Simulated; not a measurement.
## ZrHg: what symmetry allows forces and stress to be

```
Zr Hg
1.0
     3.10313    0.03905    0.00000
     0.03905    3.32377    0.00000
     0.00000    0.00000    4.19619
Zr Hg
1 1
Direct
  0.50006 0.50953 0.50000
  0.99994 0.99047 0.00000
```

All numbers below come from an electronic-structure code, DFT PBE, scalar-relativistic, plane waves, PAW.

Cutoff 420 eV; k points 12×12×10 on the computed 2-atom cell (Γ-centred); Gaussian smearing, width 0.10 eV; no spin polarisation.

This distorted cell has space group Pm, with 2 operations.

Question: Without a calculation: in which directions can each atom feel a force?

Answer: A force must be left unchanged by every operation that keeps its atom in place, so it lies in the space that those operations leave fixed. Atoms that the group maps onto each other feel forces of one size.
| atom | site symmetry | operations at the site | equivalent to atom | allowed force (Cartesian) |
| --- | --- | --- | --- | --- |
| Zr1 | m | 2 | 1 | in the plane normal to (0.00, 0.00, 1.00) |
| Hg2 | m | 2 | 2 | in the plane normal to (0.00, 0.00, 1.00) |

That leaves 4 independent force components of 6, tied by 2 conditions that the forces sum to zero, so 2 remain. A relaxation in this cell that keeps the symmetry moves the atoms in these directions alone.

Question: And the stress tensor?

Answer: It must be invariant under the point group, which leaves 4 independent components: yz, xz vanish.

Question: Do the computed values obey this?

Answer: Yes. Forces (eV/Å):
```
Zr1  0.012 -0.162  0.000
Hg2 -0.012  0.162  0.000
```

Stress (GPa, compression positive, xx yy zz yz xz xy): 0.05 -1.52 0.53 0.00 0.00 -0.73. The program imposes the same operations on density, forces and stress, so this confirms the analysis and is no independent test of the calculation.

Spin–orbit coupling is left out, which can shift energies with elements as heavy as these.

Run time: the PBE single point behind this (2 atoms in its input) needed 48 s of wall time on one thread (processor not recorded). Command: `dft run input.yaml --threads 1 --pin off --max-ram 1331MiB --backend cpu --events-out ev --progress --plain --runs-dir out`. The program was a development build.
